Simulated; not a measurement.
Debugging an equation of state with a fit of BPd₂, space group Pnnm (the DFT code, driven from Python).

`bpd2_eos.py`:
```python
"""Bulk modulus of BPd2 from an E(V) curve."""

import dft as az
import numpy as np

VECTORS = np.array([
    [4.6918, 0.0, 0.0],
    [0.0, 5.1271, 0.0],
    [0.0, 0.0, 3.1096],
])
SITES = [
    ("B", [0.0, 0.0, 0.0]),
    ("B", [0.5, 0.5, 0.5]),
    ("Pd", [0.25, 0.34489, 0.0]),
    ("Pd", [0.75, 0.65511, 0.0]),
    ("Pd", [0.75, 0.15511, 0.5]),
    ("Pd", [0.25, 0.84489, 0.5]),
]


def on_lattice(cell):
    crystal = az.Crystal(lattice=az.Lattice.of(cell))
    for symbol, position in SITES:
        crystal = crystal.atom(symbol, position)
    return crystal

# scale the volume, keep shape and fractions
volumes, energies = [], []
for scale in np.linspace(0.95, 1.07, 5):
    cell = VECTORS * scale ** (1 / 3)
    base = (
        on_lattice(cell).calculation()
        .functional("PBEsol")
        .occupations("Fermi-Dirac")
        .basis(17 * az.Ha)
        .scf(nelm=100)
        .kpoints(5, 5, 7)
    )
    report = base.run(threads=1).report
    volumes.append(abs(np.linalg.det(cell)) / len(SITES))
    energies.append(report["free_energy_ev"] / len(SITES))
    print(f"V = {volumes[-1]:8.4f} A^3/atom  F = {energies[-1]:.5f} eV/atom")

# third-order Birch-Murnaghan: a cubic in V^(-2/3)
x = np.array(volumes) ** (-2 / 3)
poly = np.polynomial.Polynomial.fit(x, energies, 3).convert()
roots = poly.deriv().roots()
x0 = min((r.real for r in roots if abs(r.imag) < 1e-9 and poly.deriv(2)(r.real) > 0), key=lambda r: abs(r - x.mean()))
v0 = x0 ** -1.5
b0 = 4 / 9 * poly.deriv(2)(x0) * v0 ** (-7 / 3) * 160.21766
b1 = 4 + 2 / 3 * x0 * poly.deriv(3)(x0) / poly.deriv(2)(x0)
print(f"V0 = {v0:.4f} A^3/atom, B0 = {b0:.1f} GPa, dB/dP = {b1:.2f}")
```

```console
$ python bpd2_eos.py
Traceback (most recent call last):
  File "bpd2_eos.py", line 36, in <module>
    .scf(nelm=100)
     ~~~^^^^^^^^^^
TypeError: ScfStep.scf() got an unexpected keyword argument 'nelm'
```

Find the fault and give the corrected script.

The fault: the step has no keyword nelm; its name for that setting is max_iterations, and without it the default holds. The change:

```diff
--- before
+++ after
@@ -35,3 +35,2 @@
         .basis(17 * az.Ha)
-        .scf(nelm=100)
         .kpoints(5, 5, 7)
```

After the fix:

```console
$ python bpd2_eos.py
V =  11.8437 A^3/atom  F = -4655.60717 eV/atom
V =  12.2177 A^3/atom  F = -4655.62298 eV/atom
V =  12.5917 A^3/atom  F = -4655.62238 eV/atom
V =  12.9658 A^3/atom  F = -4655.60802 eV/atom
V =  13.3398 A^3/atom  F = -4655.58215 eV/atom
V0 = 12.3870 A^3/atom, B0 = 214.3 GPa, dB/dP = 4.85
```

Total energies depend on the potentials; only differences at equal settings carry meaning. No spin polarisation was allowed. Shape and fractional positions are held along the curve, so the bulk modulus is an upper value where they are free to relax. The mesh is modest for a metal, so energies can be off by several to tens of meV an atom and pressures by half a GPa or more; differences at equal mesh fare better. The structure is a deposited one; some such entries were measured under pressure or heat, so a shift against it needn't be the functional's error alone. It ran for 23 s on 1 thread of Intel(R) Xeon(R) Platinum 8259CL CPU @ 2.50GHz (Skylake/Cascade Lake), on a shared host, peak memory 0.48 GiB.
